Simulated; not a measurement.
Runs of the program on KBr. The structure is cubic, space group Fm-3m (No. 225). The conventional cell has a = 6.600 Å, b = 6.600 Å, c = 6.600 Å, α = 90.00°, β = 90.00°, γ = 90.00°. Br (site symmetry m-3m) has 6 K at 3.30 Å as nearest neighbours. K (site symmetry m-3m) is surrounded by 6 Br at 3.30 Å.

```csv
task,level,cell,cutoff (eV),gap on the mesh (eV),pressure (GPa),relaxed volume (Å³/atom)
relaxation of cell and atoms,BLYP,relaxed,420,(c),0.0,(a)
relaxation of cell and atoms,PBEsol,relaxed,420,4.34,0.0,(b)
relaxation of cell and atoms,r2SCAN,relaxed,500,5.07,0.0,36.01
relaxation of cell and atoms,RPBE,relaxed,420,4.40,0.0,41.43
relaxation of cell and atoms,revPBE,relaxed,420,4.40,0.0,40.94
relaxation of the atoms,PBE,atoms relaxed from: strained by +1 %,420,4.41,0.6,-
```

Alike in all rows: potentials or basis built-in PAW; no spin polarisation; k mesh 7 × 7 × 7; smearing fermi-dirac 0.05 eV.

Q: Estimate the missing entries.

A: (a) 39.55; (b) 35.11; (c) 4.18.

Caveats: odd divisions of the mesh miss points on the zone boundary, where band edges often lie, so the gap on the mesh can be too wide; the plane-wave basis is chosen anew once the cell has moved, so the energies of steps on either side of that aren't comparable (some runs); the PAW data sets come from PBE, with cores solved anew for the run's functional, which leaves a small shift of forces and pressure (some runs); the volume moved by over 15 % (some runs); the relaxation stopped at its first step, so nothing moved (some runs); the thresholds are loose for stress (some runs).

A k mesh can miss the band edges, and the runs leave out spin-orbit coupling on Br.

Wall time of the runs with 2 atoms in the input: PBEsol cell relaxation, 1.5 s; PBE relaxation, 1.8 s; revPBE cell relaxation, 2 s; RPBE cell relaxation, 2.1 s; BLYP cell relaxation, 4.4 s; r2SCAN cell relaxation, 6.4 s. They ran on 2 threads of Arm Neoverse V1 or Intel Xeon 6975P-C (Granite Rapids). Each time covers all that its run computed. The hosts were shared, so the times are rough. The program was a development build.
